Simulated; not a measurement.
## Rb2MgH4: field gradients at two levels of theory

Cell: a Materials Project structure (computed, not necessarily an observed phase), atoms as given.

```
CELL_PARAMETERS angstrom
8.77029 0.00000 0.00000
0.00000 8.24962 0.00000
0.00000 0.00000 10.63602
ATOMIC_POSITIONS crystal
Rb 0.98939 0.75000 0.76078
Rb 0.24375 0.25000 0.83323
Rb 0.25625 0.75000 0.33323
Rb 0.51061 0.25000 0.26078
Rb 0.48939 0.75000 0.73922
Rb 0.74375 0.25000 0.66677
Rb 0.75625 0.75000 0.16677
Rb 0.01061 0.25000 0.23922
Mg 0.24090 0.25000 0.48596
Mg 0.25910 0.75000 0.98596
Mg 0.74090 0.25000 0.01404
Mg 0.75910 0.75000 0.51404
H 0.04994 0.25000 0.55789
H 0.09362 0.75000 0.09197
H 0.24351 0.58380 0.86483
H 0.24351 0.91620 0.86483
H 0.25649 0.08380 0.36483
H 0.25649 0.41620 0.36483
H 0.40638 0.25000 0.59197
H 0.45006 0.75000 0.05789
H 0.54994 0.25000 0.94211
H 0.59362 0.75000 0.40803
H 0.74351 0.58380 0.63517
H 0.74351 0.91620 0.63517
H 0.75649 0.08380 0.13517
H 0.75649 0.41620 0.13517
H 0.90638 0.25000 0.90803
H 0.95006 0.75000 0.44211
```

Sites (sets of like atoms) are named by element and the number of their first atom in this list.

First run. The numbers come from a DFT calculation (PBE, plane waves and PAW, scalar-relativistic, 420 eV cutoff, Γ-centred 3×4×3 k-points, Fermi–Dirac smearing 0.02 eV).

| site | atom | V_zz (10²¹ V/m²) | η |
| --- | --- | --- | --- |
| Rb1 | 1 | -7.71 | 0.90 |
| Rb2 | 2 | 3.95 | 0.87 |
| Mg | 9 | 1.33 | 0.41 |
| H13 | 13 | 0.50 | 0.09 |
| H14 | 14 | 0.48 | 0.17 |
| H15 | 15 | 0.39 | 0.03 |

Second run. The same atoms and settings, except that the functional is r2SCAN and the cutoff is 500 eV.

Problem. Given the first result, estimate the second.

Solution. 

| site | atom | V_zz | η | change of V_zz |
| --- | --- | --- | --- | --- |
| Rb1 | 1 | -8.02 | 0.88 | -0.31 |
| Rb2 | 2 | 4.14 | 0.87 | +0.19 |
| Mg | 9 | 1.29 | 0.41 | -0.04 |
| H13 | 13 | 0.51 | 0.10 | +0.01 |
| H14 | 14 | 0.48 | 0.19 | 0.00 |
| H15 | 15 | 0.39 | 0.03 | 0.00 |

The largest change of V_zz is on Rb1, from -7.71 to -8.02. In per cent, |V_zz| changes by +4 to +5 on Rb, -3 on Mg, +1 on H (all sites that start above 0.5).

Without spin–orbit coupling (the program notes it for Rb) the gradients can shift by some per cent, and by up to a factor of two, as the program warns.

Timing: of two timed runs behind this (inputs of 28 atoms), the shorter took 84 s of wall time and the longer 2.8 min, on one thread of Arm Neoverse V1. Launch command: `dft run input.yaml --threads 1 --pin off --max-ram 2560MiB --backend cpu --events-out ev --progress --plain --runs-dir out`. The hosts were shared, so the times are rough. The program was a development build.
